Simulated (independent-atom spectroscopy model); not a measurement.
**Microprobe k-ratios of MgWO₄**

Material: MgWO₄, density 6.852 g/cm³ (from a cell in the Crystallography Open Database). Simulated microprobe data: single-scattering Monte Carlo (8000 tracks, Dirac elastic cross sections, Joy-Luo stopping), k-ratios against notional pure-element standards, absorption on the way out, no fluorescence or Coster-Kronig feeding. H to Be give no line. Absorption of lines under 1 keV comes from tables that are poor there, so their k-ratios are uncertain by tens of per cent; lines near an edge of the matrix are ill-defined too.

Beam 15 keV at normal incidence, take-off angle 40°.

```
 line  mass share (%)  k-ratio  k / mass fraction  escaping fraction  mean depth (nm)
Mg Kα             8.9   0.0713               0.80               0.58              260
 W Mα            67.6    0.562               0.83               0.73              260
 O Kα            23.5    0.117               0.50               0.26              280
```

Run: 0.53 s of CPU time on 1 thread of Intel(R) Xeon(R) Processor @ 2.60GHz (shared host), peak memory 0.87 GiB. The time includes the standards where they had not yet been cached.
